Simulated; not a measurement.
# TePd (P6_3/mmc): a series of runs, part 2 of 2

The steps go on from the part before.

## Step 5: Relaxation of cell and atoms, RPBE+D4

input.yaml

```yaml
crystal:
  lattice:
    - [4.1521, 0.0, 0.0]
    - [-2.07605, 3.5958240791, 0.0]
    - [0.0, 0.0, 5.6719]
  atoms:
    - { symbol: Te, position: [0.6666666667, 0.3333333333, 0.75] }
    - { symbol: Te, position: [0.3333333333, 0.6666666667, 0.25] }
    - { symbol: Pd, position: [0.0, 0.0, 0.5] }
    - { symbol: Pd, position: [0.0, 0.0, 0.0] }
hamiltonian:
  xc: rpbe
  pseudopotentials: { kind: paw }
  dispersion: d4
kpoints:
  mp_grid: { grid: [7, 7, 5] }
scf:
  occupations: { method: fermi_dirac, width: 0.05 }
output:
  forces: true
  stress: true
  write_density: true
  write_potential: true
  elf: true
  volumetric_format: npy
relax:
  f_tol: 0.01
  max_steps: 40
  cell: { stress_tol: 0.05 }
```

Potentials or basis: built-in PAW.

The run is started by

```sh
dft run input.yaml --threads 2 --pin off --max-ram 5632MiB --backend cpu --events-out ev --progress --plain --runs-dir out
```

Output:

```text
Warning: RAYON_NUM_THREADS=2 ignored (pool sized by the plan → 2); use --threads N
Engine: dft, x86_64-unknown-linux-gnu
Pseudopotentials: kind: paw
Pseudopotential: Te, paw, valence charge 16, recommended cutoff 420 eV (normal), Te.paw
Pseudopotential: Pd, paw, valence charge 18, recommended cutoff 420 eV (normal), Pd.paw
Functional definition: RPBE
  parameter kappa = 0.804
  parameter beta = 0.06672455060314922
  exchange = rpbe_x(kappa = kappa, mu = beta*pi^2/3)
  correlation = pbe_c(beta = beta)
Crystal: 4 atoms, lattice volume = 84.683 Å³
[... 90 lines left out ...]
--- Stress (GPa, compression-positive) ---
       -0.008748      -0.000000      -0.000000
       -0.000000      -0.008748       0.000000
       -0.000000       0.000000      -0.010467
  P = ⅓ Tr σ = -0.0093 GPa (-0.093 kbar)
--- Band table (eV; the first three rows and the last of 24) ---
  k-point 0: bands = ["-69.5080", "-69.4958", "-35.3283", "-35.2834", "-35.2834", "-35.2678", "-35.2678", "-35.1677", "-22.4495", "-22.4495", "-22.4475", "-22.4475", "-22.4456", "-22.4456", "-22.4369", "-22.4366", "-22.4340", "-22.4340", "1.6831", "4.0806", "8.6225", "9.7073", "9.7073", "10.6667", "11.4710", "11.4710", "11.9228", "11.9228", "12.9620", "12.9620", "14.0965", "14.0965", "14.8649", "15.6725", "16.9808", "16.9808", "17.6106", "18.6766", "20.4367", "20.4367", "23.3634"]
  k-point 1: bands = ["-69.5068", "-69.4969", "-35.3131", "-35.2819", "-35.2819", "-35.2693", "-35.2693", "-35.1832", "-22.4494", "-22.4494", "-22.4482", "-22.4482", "-22.4440", "-22.4440", "-22.4368", "-22.4366", "-22.4350", "-22.4350", "1.8380", "3.7050", "9.1823", "9.8469", "9.8469", "10.8291", "11.5685", "11.5685", "11.5719", "11.5719", "12.6604", "12.6604", "14.3631", "14.6853", "14.6853", "14.7989", "16.8417", "16.8417", "18.1200", "19.3981", "20.5206", "20.5206", "22.5597"]
  k-point 2: bands = ["-69.5038", "-69.5000", "-35.2780", "-35.2780", "-35.2732", "-35.2732", "-35.2731", "-35.2235", "-22.4492", "-22.4492", "-22.4488", "-22.4488", "-22.4410", "-22.4410", "-22.4376", "-22.4376", "-22.4367", "-22.4366", "2.2858", "2.9646", "10.2523", "10.2523", "10.3571", "10.8740", "10.8740", "11.0496", "11.8516", "11.8516", "12.2428", "12.2428", "13.5345", "13.5570", "15.6220", "15.6220", "16.3927", "16.3927", "19.1918", "20.0346", "20.8364", "20.8364", "21.5129"]
  k-point 23: bands = ["-69.5037", "-69.4999", "-35.2796", "-35.2791", "-35.2747", "-35.2743", "-35.2730", "-35.2234", "-22.4481", "-22.4478", "-22.4472", "-22.4466", "-22.4424", "-22.4422", "-22.4416", "-22.4380", "-22.4332", "-22.4332", "3.3771", "3.4676", "9.2193", "9.3725", "9.9160", "10.4440", "10.8003", "11.0914", "11.8607", "12.1703", "12.2336", "12.4642", "12.6915", "12.8474", "13.2092", "13.5174", "16.5617", "17.1673", "20.1732", "20.2797", "21.1162", "21.4270", "22.8010"]
--- Relaxed structure (3 steps of the walk, 2 accepted, 1 SCFs on fresh bases) ---
  F+E_penalty+E_count = -27944.11610167 eV   max|allowed force component| = 2.602e-18 eV/Å   (the final SCF, on the basis selected at the relaxed cell)
  cell:  # Å, volume = 84.2719 Å³
    - [4.141336367831194, 0.0, 6.070001058183208e-35]
    - [-2.070668183915597, 3.58650250015819, 2.221774588293478e-35]
    - [1.2437720310813598e-34, 8.291813540542399e-35, 5.673759131409786]
  atoms:
    - { symbol: Te, position: [0.6666666666666666, 0.3333333333333333, 0.75] }
    - { symbol: Te, position: [0.3333333333333333, 0.6666666666666667, 0.25] }
    - { symbol: Pd, position: [4.3548272676499665e-35, 3.569916063781913e-35, 0.5] }
    - { symbol: Pd, position: [5.562538466200758e-35, 3.569480189899702e-35, 0.0] }
```

rho_z.tsv:

```text
# z_ang	rho[e/angstrom^3]
# format = dft-planar-average/11
# lattice	4.141336368	0.000000000	0.000000000
# lattice	-2.070668184	3.586502500	0.000000000
# lattice	0.000000000	0.000000000	5.673759131
# sites	4
# site	52	2.070668184	1.195500833	4.255319349
# site	52	-0.000000000	2.391001667	1.418439783
# site	46	0.000000000	0.000000000	2.836879566
# site	46	0.000000000	0.000000000	0.000000000
0.000000	1.218078e0
0.141844	1.163847e0
0.283688	1.011404e0
0.425532	7.974063e-1
0.567376	5.876149e-1
0.709220	4.640410e-1
[... 32 lines left out ...]
5.390071	1.011404e0
5.531915	1.163847e0
```

v_z.tsv:

```text
# z_ang	v_es[eV]	v_tot[eV]
# format = dft-planar-average/11
# xc	rpbe
# density_cutoff_ev	1680
# datasets	Te=:simpson_from_first_knot:soft:shift=610361	Pd=:simpson_from_first_knot:soft:shift=413931
# lattice	4.141336368	0.000000000	0.000000000
# lattice	-2.070668184	3.586502500	0.000000000
# lattice	0.000000000	0.000000000	5.673759131
# sites	4
# site	52	2.070668184	1.195500833	4.255319349
# site	52	-0.000000000	2.391001667	1.418439783
# site	46	0.000000000	0.000000000	2.836879566
# site	46	0.000000000	0.000000000	0.000000000
0.000000	7.276891e0	-4.330568e0
0.141844	7.516310e0	-4.056541e0
0.283688	8.089242e0	-3.380948e0
0.425532	8.586039e0	-2.722168e0
0.567376	8.954387e0	-2.142777e0
0.709220	9.617410e0	-1.260873e0
[... 32 lines left out ...]
5.390071	8.089242e0	-3.380948e0
5.531915	7.516310e0	-4.056541e0
```

It took 5.2 s on 2 threads of Intel Xeon 6975P-C (Granite Rapids), shared host; peak memory 0.45 GiB.

Results:

```yaml
Free_energy: -27944.1161 eV
Relaxed_volume: 21.07 Å³/atom
Relaxed_cell: a = 4.141 Å, b = 4.141 Å, c = 5.674 Å, α = 90.00°, β = 90.00°, γ = 120.00°
Space_group_after_relaxing_to_0.05_Å: P6_3/mmc (No. 194)
Energy_gained_by_relaxing: 0.2 meV/atom
Ionic_steps: 3
Pressure_after_relaxing: 0.0 GPa
Band_gap_on_the_k_mesh: none (metal or under the smearing width)
```

The path:
```
step  energy change (eV)  largest force (eV/Å)  volume (Å³)
   1              0.0000                0.0000        84.68
   2             -0.0010                0.0000        84.27
   3             -0.0009                0.0000        84.27
```

Final structure:
```
Te Pd
1.0
     4.14134    0.00000    0.00000
    -2.07067    3.58650    0.00000
     0.00000    0.00000    5.67376
Te Pd
2 2
Cartesian
  2.0707 1.1955 4.2553
  0.0000 2.3910 1.4184
  0.0000 0.0000 2.8369
  0.0000 0.0000 0.0000
```

Caveat: the plane-wave basis is chosen anew once the cell has moved, so the energies of steps on either side of that aren't comparable; pairwise dispersion overbinds metals, which lowers pressure and volume; the PAW data sets come from PBE, with cores solved anew for the run's functional, which leaves a small shift of forces and pressure.

## Step 6: Overview

| level | gap on the mesh (eV) | pressure (GPa) | relaxed volume (Å³/atom) |
| --- | --- | --- | --- |
| PBEsol+D3(BJ) | - | 0.0 | 20.31 |
| PBEsol+D4 | none | 0.0 | 20.64 |
| RPBE+D3(BJ) | - | 0.0 | 18.23 |
| RPBE+D4 | none | 0.0 | 21.07 |

Alike in all rows: task relaxation of cell and atoms; potentials or basis built-in PAW; no spin polarisation; cell relaxed; k mesh 7 × 7 × 5; cutoff (eV) 420; smearing fermi-dirac 0.05 eV.

Caveats: the plane-wave basis is chosen anew once the cell has moved, so the energies of steps on either side of that aren't comparable; the PAW data sets come from PBE, with cores solved anew for the run's functional, which leaves a small shift of forces and pressure; pairwise dispersion overbinds metals, which lowers pressure and volume (some runs); the volume moved by -14 % from the deposited cell, more than functionals usually miss (some runs).

Total energies depend on the potentials used, so only differences within one code and one set of settings carry meaning.
